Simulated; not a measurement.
Input and command of a calculation (plane waves; scalar-relativistic PAW potentials unless the input names others):

```yaml
crystal:
  lattice:
    - [-2.8659201399, -2.8659201399, 0.0]
    - [2.8659201399, -2.8659201399, 0.0]
    - [0.0, 0.0, 11.9636805597]
  atoms:
    - { symbol: Zn, position: [0.5, 0.5, 0.1796637827] }
    - { symbol: Zn, position: [0.0, 0.0, 0.4192154931] }
    - { symbol: Zn, position: [0.5, 0.5, 0.6587672034] }
    - { symbol: Zn, position: [0.0, 0.0, 0.8983189137] }
    - { symbol: Se, position: [0.5, 0.0, 0.2994396379] }
    - { symbol: Se, position: [0.0, 0.5, 0.5389913482] }
    - { symbol: Se, position: [0.5, 0.0, 0.7785430586] }
    - { symbol: Se, position: [0.0, 0.5, 0.0598879276] }
basis:
  ecutwfc: 420
kpoints:
  mp_grid: { grid: [7, 7, 3] }
hamiltonian:
  xc: pbe
scf:
  occupations: { method: gaussian, width: 0.05 }
  max_iter: 1
output:
  forces: true
  eigenvalues: true
  stress: true
```

```bash
dft run input.yaml --threads 2 --pin off --max-ram 5120MiB --backend cpu --events-out ev --progress --plain --runs-dir out
```

Abridged log:
```
Basis set: ecut = 420 eV, 3855 PW (Γ), exchange–correlation on 60×60×160 points (8 copies of the dense FFT grid, shifted against one another)
Bands: 68, of which v1, the nominal top of the filled ones, is band 56 counted from 1 (55 counted from 0)
Symmetry: 4 space group operations
k-points: 32 of 147 (time reversal used)
SCF iter   1: F=—  HF=-35157.700947 eV  |F-HF|=—  |Δ(HF+E_count)|=         —  Δρ=9.91e-4  dr2=7.36e-3  ethr=1.77e-3  ⟨swp⟩=5.7  Hψ=21164  notcnv=0
```

Question: What should be changed?

Answer: The fault is too few SCF iterations (scf.max_iter: not typed → 1, the first being the value of the sound run). Setting it back cures it. The log, from which this was withheld above, says: «Error: did not converge after 1 iterations: dr2 = 7.36e-3 (threshold 1.00e-7), under the density mixer `msr1`, which `scf.mixing.algorithm: auto` chose by the deck's other keys (type `scf.mixing.algorithm: msr1` to keep it); raise `scf.max_iter`, which need not help a stalled SCF, or adjust the mixing (`scf.mixing`) or, under a smearing, its width (`scf.occupations.width` …» The run stopped without converging. A reference run from the same start on usual settings converged with pressure -1.53 GPa, largest force 1.303 eV/Å, gap on the mesh 0.60 eV.

It took 5.1 s on 2 threads of Intel(R) Xeon(R) 6975P-C (Granite Rapids) (shared host), peak memory 0.61 GiB.